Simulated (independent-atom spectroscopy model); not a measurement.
# HoAu: neutron scattering length density

Material: HoAu, density 13.544 g/cm³ (from a cell in the Crystallography Open Database). Calculated from tabulated bound coherent scattering lengths (real part) and cross sections, with absorption scaled as 1/v; nuclear scattering only. The tabulated length and coherent cross section of Ho come from different measurements.

Wavelength 1.798 Å.

```
Scattering length density                                : 3.68 × 10⁻⁶ Å⁻²
Critical q                                               : 0.0136 Å⁻¹
Absorption coefficient                                   : 3.68 cm⁻¹
Incoherent coefficient                                   : 0.0178 cm⁻¹
N × coherent cross section (no crystal structure)        : 0.346 cm⁻¹
1/e length, absorption and incoherent                    : 2.70 mm
X-ray scattering length density at Cu Kα (rₑNΣf₁, Henke) : 80.1 × 10⁻⁶ Å⁻²
```
